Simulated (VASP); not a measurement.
# Ga2AsP (R3m) in VASP: notebook

One crystal, Ga2AsP, is run at these levels: PBEsol; tasks: single point.

Everything below comes from runs of VASP 6.6.1. Logs are shortened: lines on timing, memory, paths and dates and some standing lists are left out, and cuts for length are marked.

## (1) The structure

It takes space group R3m (No. 160, trigonal). Conventional cell: a = 3.930 Å, b = 3.930 Å, c = 19.252 Å, α = 90.00°, β = 90.00°, γ = 120.00°. As (site symmetry 3m) has 4 Ga at 2.42 to 2.45 Å as nearest neighbours. Ga (site symmetry 3m) is surrounded by 1 P at 2.36 Å and 3 As at 2.42 Å. Ga (site symmetry 3m) has 3 P at 2.39 Å and 1 As at 2.45 Å as nearest neighbours. P (site symmetry 3m) is surrounded by 4 Ga at 2.36 to 2.39 Å.

The cell comes from a database or a generator and needn't be the stable form of this composition.

## (2) Single point, PBEsol

Contents of INCAR:

```
PREC = Accurate ; ENCUT = 460
EDIFF = 1E-6 ; ISMEAR = 0
SIGMA = 0.1 ; LREAL = False
LASPH = True ; NELM = 100
ALGO = Normal ; ISIF = 2
LWAVE = False ; LCHARG = False
GGA = PS ; ADDGRID = False
```

Contents of KPOINTS:

```
regular mesh
0
Gamma
  6 6 6
```

Contents of POSCAR:

```
Ga2AsP
1.0
    1.9651094380      1.1345564630      6.4172648725
   -1.9651094380      1.1345564630      6.4172648725
    0.0000000000     -2.2691129260      6.4172648725
As Ga P
1 2 1
Direct
    0.8750665300      0.8750665300      0.8750665300
    0.4975089600      0.4975089600      0.4975089600
    0.0024443000      0.0024443000      0.0024443000
    0.3749802200      0.3749802200      0.3749802200
```

Potentials or basis: VASP PAW PBE potentials, release 64 (As, Ga_d, P).

Launch:

```sh
$ cat potpaw_PBE.64/As/POTCAR potpaw_PBE.64/Ga_d/POTCAR potpaw_PBE.64/P/POTCAR > POTCAR
$ mpirun -np 1 vasp_std > vasp.out
```

OUTCAR:

```text
PREC = Accurate
   ENCUT = 460
   EDIFF = 1E-6
   ISMEAR = 0
   LREAL = False
   LASPH = True
   NELM = 100
   ISIF = 2
   GGA = PS

 Found     32 irreducible k-points:

 Following reciprocal coordinates:
            Coordinates               Weight
  0.000000  0.000000  0.000000      1.000000
  0.166667  0.000000 -0.000000      6.000000
  0.333333  0.000000  0.000000      6.000000
  0.500000  0.000000 -0.000000      3.000000
  0.166667  0.166667 -0.000000      6.000000
  0.333333  0.166667 -0.000000     12.000000
   k-points           NKPTS =     32   k-points in BZ     NKDIM =     32   number of bands    NBANDS=     22
   number of dos      NEDOS =    301   number of ions     NIONS =      4
   total plane-waves  NPLWV = 110592
   dimension x,y,z NGX =    48 NGY =   48 NGZ =   48
   dimension x,y,z NGXF=    96 NGYF=   96 NGZF=   96
   ions per type =               1   2   1
   NGX,Y,Z   is equivalent  to a cutoff of  11.72, 11.72, 11.72 a.u.
   NGXF,Y,Z  is equivalent  to a cutoff of  23.45, 23.45, 23.45 a.u.
 SYSTEM =  unknown system
   PREC   = accura    normal or accurate (medium, high low for compatibility)
   ISTART =      0    job   : 0-new  1-cont  2-samecut
   ICHARG =      2    charge: 1-file 2-atom 10-const
   ISPIN  =      1    spin polarized calculation?
   LNONCOLLINEAR =      F non collinear calculations
   LSORBIT =      F    spin-orbit coupling
   LASPH  =      T    aspherical Exc in radial PAW
   ENCUT  =  460.0 eV  33.81 Ry    5.81 a.u.  11.90 11.90 11.90*2*pi/ulx,y,z
   NELM   =    100;   NELMIN=  2; NELMDL= -5     # of ELM steps
   EDIFF  = 0.1E-05   stopping-criterion for ELM
   LREAL  =      F    real-space projection
   EDIFFG = 0.1E-04   stopping-criterion for IOM
   NSW    =      0    number of steps for IOM
   IBRION =     -1    ionic relax: 0-MD 1-quasi-New 2-CG
   NFREE  =      0    steps in history (QN), initial steepest desc. (CG)
   ISIF   =      2    stress and relaxation
   ISYM   =      2    0-nonsym 1-usesym 2-fastsym
   POTIM  = 0.5000    time-step for ionic-motion
   TEBEG  =    0.0;   TEEND  =   0.0 temperature during run
   PSTRESS=    0.0 pullay stress
   NELECT =      36.0000    total number of electrons
   NUPDOWN=      -1.0000    fix difference up-down
   EMIN   =  10.00;   EMAX   =-10.00  energy-range for DOS
   EFERMI =   0.00;   METHOD = LEGACY
   ISMEAR =     0;   SIGMA  =   0.10  broadening in eV -4-tet -1-fermi 0-gaus
   EFERMI_NEDOS =   21; number of points for ismear=-14 and -15
   IALGO  =     38    algorithm
   IMIX   =      4    mixing-type and parameters
     AMIX     =   0.40;   BMIX     =  1.00
     AMIX_MAG =   1.60;   BMIX_MAG =  1.00
  volume/ion in A,a.u.               =      21.46       144.83
  Fermi-wavevector in a.u.,A,eV,Ry     =   1.225381  2.315633 20.429929  1.501557
  Thomas-Fermi vector in A             =   2.360421
   LORBIT       =      0    0 simple, 1 ext, 2 COOP (PROOUT), +10 PAW based schemes
   GGA     = PS    functional components
   LHFCALC =     F    Hartree Fock is set to
   AEXX    =    0.0000 exact exchange contribution
   IVDW    =     0    specifies the selected vdW correction
   LEPSILON=     F    determine dielectric tensor
   LRPA    =     F    only Hartree local field effects (RPA)
 non-spin polarized calculation
 Gauss-broadening in eV      SIGMA  =   0.10
  energy-cutoff  :      460.00
  volume of cell :       85.84
 maximum number of plane-waves:      1942
   NGX = 23   NGY = 23   NGZ = 23

 number of electron      36.0000000 magnetization

 Free energy of the ion-electron system (eV)
  ---------------------------------------------------
  ext. energy  EPLUGINS =         0.00000000
  ---------------------------------------------------
  free energy    TOTEN  =       -18.95271865 eV

  energy without entropy =      -18.95271865  energy(sigma->0) =      -18.95271865

 E-fermi :   4.6874     XC(G=0):  -9.8811

 val. band max:        4.2312126650   @ k =   0.0000   0.0000   0.0000
 cond. band min:       5.1599050257   @ k =   0.0000   0.0000   0.0000
 fundamental gap:      0.9286923607
 Fermi energy:         4.6874320659

 k-point     1 :       0.0000    0.0000    0.0000
  band No.  band energies     occupation
      1     -10.6406      2.00000
      2     -10.5765      2.00000
      3     -10.5765      2.00000
      4     -10.5050      2.00000
      5     -10.5050      2.00000
      6     -10.4819      2.00000
[... 14 lines left out ...]
     21       7.8489      0.00000
     22       7.8494      0.00000

 k-point     2 :       0.1667    0.0000   -0.0000
  band No.  band energies     occupation
      1     -10.6412      2.00000
      2     -10.5866      2.00000
      3     -10.5684      2.00000
      4     -10.5088      2.00000
      5     -10.5026      2.00000
      6     -10.4826      2.00000
[... 14 lines left out ...]
     21       7.5893      0.00000
     22       8.5719      0.00000

 k-point     3 :       0.3333    0.0000    0.0000
  band No.  band energies     occupation
      1     -10.6518      2.00000
      2     -10.5997      2.00000
      3     -10.5545      2.00000
      4     -10.5156      2.00000
      5     -10.4959      2.00000
      6     -10.4944      2.00000
[... 14 lines left out ...]
     21       8.0868      0.00000
     22       9.7231      0.00000

 k-point     4 :       0.5000    0.0000   -0.0000
  band No.  band energies     occupation
      1     -10.6606      2.00000
      2     -10.6045      2.00000
      3     -10.5488      2.00000
      4     -10.5196      2.00000
      5     -10.4992      2.00000
      6     -10.4912      2.00000
[... 14 lines left out ...]
     21       8.8646      0.00000
     22       8.9212      0.00000

 k-point     5 :       0.1667    0.1667   -0.0000
  band No.  band energies     occupation
      1     -10.6414      2.00000
      2     -10.5862      2.00000
      3     -10.5688      2.00000
      4     -10.5085      2.00000
      5     -10.5030      2.00000
      6     -10.4829      2.00000
[... 14 lines left out ...]
     21       8.4184      0.00000
     22       8.4633      0.00000

 k-point     6 :       0.3333    0.1667   -0.0000
  band No.  band energies     occupation
      1     -10.6469      2.00000
      2     -10.5983      2.00000
      3     -10.5592      2.00000
      4     -10.5125      2.00000
      5     -10.5009      2.00000
      6     -10.4879      2.00000
[... 14 lines left out ...]
     21       8.0843      0.00000
     22       8.5518      0.00000

 [... further k-points ...]

------------------------ aborting loop because EDIFF is reached ----------------------------------------

  FORCE on cell =-STRESS in cart. coord.  units (eV):
  Direction    XX          YY          ZZ          XY          YZ          ZX
  --------------------------------------------------------------------------------------
  -------------------------------------------------------------------------------------
  Total       -0.2038413     -0.2038413     -0.2519598      0.0000000      0.0000000      0.0000000
  in kB       -3.8044224     -3.8044224     -4.7024882      0.0000000      0.0000000      0.0000000
  external PRESSURE =      -4.1037777 kB  Pullay stress =       0.0000000 kB

 VOLUME and BASIS-vectors are now :
 -----------------------------------------------------------------------------
  energy-cutoff  :      460.00
  volume of cell :       85.84
      direct lattice vectors                 reciprocal lattice vectors
     1.965109438  1.134556463  6.417264872     0.254438756  0.146900284  0.051943209
    -1.965109438  1.134556463  6.417264872    -0.254438756  0.146900284  0.051943209
     0.000000000 -2.269112926  6.417264872     0.000000000 -0.293800568  0.051943209

 POSITION                                       TOTAL-FORCE (eV/Angst)
 -----------------------------------------------------------------------------------
      0.00000      0.00000     16.84660         0.000000      0.000000      0.022539
      0.00000      0.00000      9.57794         0.000000     -0.000000     -0.026382
      0.00000      0.00000      0.04706         0.000000      0.000000      0.024253
      0.00000      0.00000      7.21904         0.000000      0.000000     -0.020411
 -----------------------------------------------------------------------------------
    total drift:                               -0.000000     -0.000000     -0.000155

  FREE ENERGIE OF THE ION-ELECTRON SYSTEM (eV)
  ---------------------------------------------------
  free  energy   TOTEN  =       -18.9527186540 eV

  energy  without entropy=      -18.9527186540  energy(sigma->0) =      -18.95271865
```

Run time: 61 s. Hardware: 1 thread of Intel Xeon 6975P-C (Granite Rapids), shared host; peak memory 0.34 GiB.

The run converged, but some of its settings lie outside the range that counts as converged, so its numbers aren't taken as properties of the crystal.

Results:

* Free energy: -18.9527 eV
* Pressure: -0.4 GPa
* Largest force: 0.026 eV/Å
* Band gap on the k mesh: 0.93 eV, direct

Caveat: the PAW data sets were made with another functional, which shifts forces and pressure a little.

## (3) Single point, PBEsol

INCAR is that of step 2.

KPOINTS is that of step 2.

Contents of POSCAR:

```
Ga2AsP
1.0
    1.9651094380      1.1345564630      6.4172648725
   -1.9651094380      1.1345564630      6.4172648725
    0.0000000000     -2.2691129260      6.4172648725
As Ga P
1 2 1
Direct
    0.8878140000      0.8587490000      0.8719230000
    0.5139120000      0.4620610000      0.5269520000
    0.0102050000      0.0016220000      0.0001780000
    0.3712030000      0.3707640000      0.3937200000
```

Potentials or basis: VASP PAW PBE potentials, release 64 (As, Ga_d, P).

Launch:

```sh
$ cat potpaw_PBE.64/As/POTCAR potpaw_PBE.64/Ga_d/POTCAR potpaw_PBE.64/P/POTCAR > POTCAR
$ mpirun -np 1 vasp_std > vasp.out
```

Wall time 2.9 min (1 thread of Intel Xeon 6975P-C (Granite Rapids), shared host); peak memory 0.43 GiB.

The run converged, but some of its settings lie outside the range that counts as converged, so its numbers aren't taken as properties of the crystal.

What came out:

```yaml
Free_energy: -18.8182 eV
Pressure: 0.2 GPa
Largest_force: 1.549 eV/Å
Band_gap_on_the_k_mesh: 0.94 eV, direct
```

Caveat: the PAW data sets were made with another functional, which shifts forces and pressure a little.

## (4) Single point, PBEsol

Changes to INCAR since step 3:

```diff
@@ -2,3 +2,3 @@
 EDIFF = 1E-6 ; ISMEAR = 0
-SIGMA = 0.1 ; LREAL = False
+SIGMA = 0.4 ; LREAL = False
 LASPH = True ; NELM = 100
```

KPOINTS is that of step 3.

Contents of POSCAR:

```
Ga2AsP
1.0
    1.9651094380      1.1345564630      6.4172648725
   -1.9651094380      1.1345564630      6.4172648725
    0.0000000000     -2.2691129260      6.4172648725
As Ga P
1 2 1
Direct
    0.8750665300      0.8750665300      0.8750665300
    0.4975089600      0.4975089600      0.4975089600
    0.0024443000      0.0024443000      0.0024443000
    0.3749802200      0.3749802200      0.3749802200
```

Launch:

```sh
$ cat potpaw_PBE.64/As/POTCAR potpaw_PBE.64/Ga_d/POTCAR potpaw_PBE.64/P/POTCAR > POTCAR
$ mpirun -np 1 vasp_std > vasp.out
```

It took 56 s on 1 thread of Intel Xeon 6975P-C (Granite Rapids), shared host; peak memory 0.35 GiB.

These settings aren't checked as converged: the numbers below hold their error.

Results:

* Free energy: -18.9531 eV
* Pressure: -0.4 GPa
* Largest force: 0.030 eV/Å
* Band gap on the k mesh: 0.93 eV, direct

Caveat: the PAW data sets were made with another functional, which shifts forces and pressure a little.

## (5) Single point, PBEsol

INCAR is that of step 4.

KPOINTS is that of step 4.

Contents of POSCAR:

```
Ga2AsP
1.0
    1.9651094380      1.1345564630      6.4172648725
   -1.9651094380      1.1345564630      6.4172648725
    0.0000000000     -2.2691129260      6.4172648725
As Ga P
1 2 1
Direct
    0.8878140000      0.8587490000      0.8719230000
    0.5139120000      0.4620610000      0.5269520000
    0.0102050000      0.0016220000      0.0001780000
    0.3712030000      0.3707640000      0.3937200000
```

Potentials or basis: VASP PAW PBE potentials, release 64 (As, Ga_d, P).

Launch:

```sh
$ cat potpaw_PBE.64/As/POTCAR potpaw_PBE.64/Ga_d/POTCAR potpaw_PBE.64/P/POTCAR > POTCAR
$ mpirun -np 1 vasp_std > vasp.out
```

OUTCAR:

```text
PREC = Accurate
   ENCUT = 460
   EDIFF = 1E-6
   ISMEAR = 0
   LREAL = False
   LASPH = True
   NELM = 100
   ISIF = 2
   GGA = PS

 Found    112 irreducible k-points:

 Following reciprocal coordinates:
            Coordinates               Weight
  0.000000  0.000000  0.000000      1.000000
  0.166667  0.000000 -0.000000      2.000000
  0.000000  0.166667 -0.000000      2.000000
 -0.000000 -0.000000  0.166667      2.000000
[... 229 lines left out ...]

  FORCE on cell =-STRESS in cart. coord.  units (eV):
  Direction    XX          YY          ZZ          XY          YZ          ZX
  --------------------------------------------------------------------------------------
  -------------------------------------------------------------------------------------
  Total        0.9437900      0.0086868     -0.6767837     -0.5078092     -0.1994781      0.3729816
  in kB       17.6145626      0.1621274    -12.6312526     -9.4775711     -3.7229893      6.9611975
  external PRESSURE =       1.7151458 kB  Pullay stress =       0.0000000 kB

 VOLUME and BASIS-vectors are now :
 -----------------------------------------------------------------------------
  energy-cutoff  :      460.00
  volume of cell :       85.84
      direct lattice vectors                 reciprocal lattice vectors
     1.965109438  1.134556463  6.417264872     0.254438756  0.146900284  0.051943209
    -1.965109438  1.134556463  6.417264872    -0.254438756  0.146900284  0.051943209
     0.000000000 -2.269112926  6.417264872     0.000000000 -0.293800568  0.051943209

 POSITION                                       TOTAL-FORCE (eV/Angst)
 -----------------------------------------------------------------------------------
      0.05712      0.00308     16.80352         0.567487     -0.943498      1.086909
      0.10189     -0.08842      9.64467        -0.637976      0.931581     -0.590296
      0.01687      0.01301      0.07704        -0.104948     -0.537231     -0.132515
      0.00086     -0.05159      7.28800         0.175437      0.549148     -0.364099
 -----------------------------------------------------------------------------------
    total drift:                               -0.000062     -0.000054     -0.001084

  FREE ENERGIE OF THE ION-ELECTRON SYSTEM (eV)
  ---------------------------------------------------
  free  energy   TOTEN  =       -18.8185543947 eV

  energy  without entropy=      -18.8162283021  energy(sigma->0) =      -18.81739135
```

OSZICAR:

```text
N       E                     dE             d eps       ncg     rms          rms(c)
DAV:   1     0.224191641998E+03    0.22419E+03   -0.16701E+04  4972   0.220E+03
DAV:   2     0.545780315754E+01   -0.21873E+03   -0.21408E+03  5338   0.447E+02
DAV:   3    -0.185572566416E+02   -0.24015E+02   -0.23602E+02  5846   0.124E+02
DAV:   4    -0.192993043113E+02   -0.74205E+00   -0.74052E+00  6424   0.234E+01
DAV:   5    -0.193142883951E+02   -0.14984E-01   -0.14968E-01  6012   0.287E+00    0.504E+00
DAV:   6    -0.188876481186E+02    0.42664E+00   -0.84874E-01  7076   0.153E+01    0.295E+00
DAV:   7    -0.188218402953E+02    0.65808E-01   -0.33151E-01  5772   0.390E+00    0.106E+00
DAV:   8    -0.188186247656E+02    0.32155E-02   -0.58157E-02  6164   0.343E+00    0.194E-01
DAV:   9    -0.188184582642E+02    0.16650E-03   -0.72373E-03  6098   0.161E+00    0.777E-02
DAV:  10    -0.188184811399E+02   -0.22876E-04   -0.80548E-04  6004   0.358E-01    0.350E-02
DAV:  11    -0.188185530585E+02   -0.71919E-04   -0.17847E-04  6766   0.106E-01    0.140E-02
DAV:  12    -0.188185526991E+02    0.35932E-06   -0.27544E-05  6278   0.648E-02    0.932E-03
DAV:  13    -0.188185543865E+02   -0.16874E-05   -0.45180E-06  4776   0.222E-02    0.173E-03
DAV:  14    -0.188185543947E+02   -0.81818E-08   -0.37755E-07  3730   0.103E-02
   1 F= -.18818554E+02 E0= -.18817391E+02  d E =-.232609E-02
```

Wall time 2.9 min (1 thread of Intel Xeon 6975P-C (Granite Rapids), shared host); peak memory 0.43 GiB.

The run converged, but some of its settings lie outside the range that counts as converged, so its numbers aren't taken as properties of the crystal.

Results:

```
Free energy            : -18.8186 eV
Pressure               : 0.2 GPa
Largest force          : 1.547 eV/Å
Band gap on the k mesh : 0.94 eV, direct
```

Caveat: the PAW data sets were made with another functional, which shifts forces and pressure a little.

## (6) For comparison

An earlier run on the cell as given: functional PBE; potentials or basis VASP PAW PBE potentials, release 64 (As, Ga_d, P); cutoff 520 eV; k mesh 8 × 8 × 8; occupations fermi-dirac, width 0.05 eV; no spin polarisation.

* Pressure: 2.7 GPa
* Largest force: 0.054 eV/Å
* Band gap on the k mesh: 0.99 eV, direct
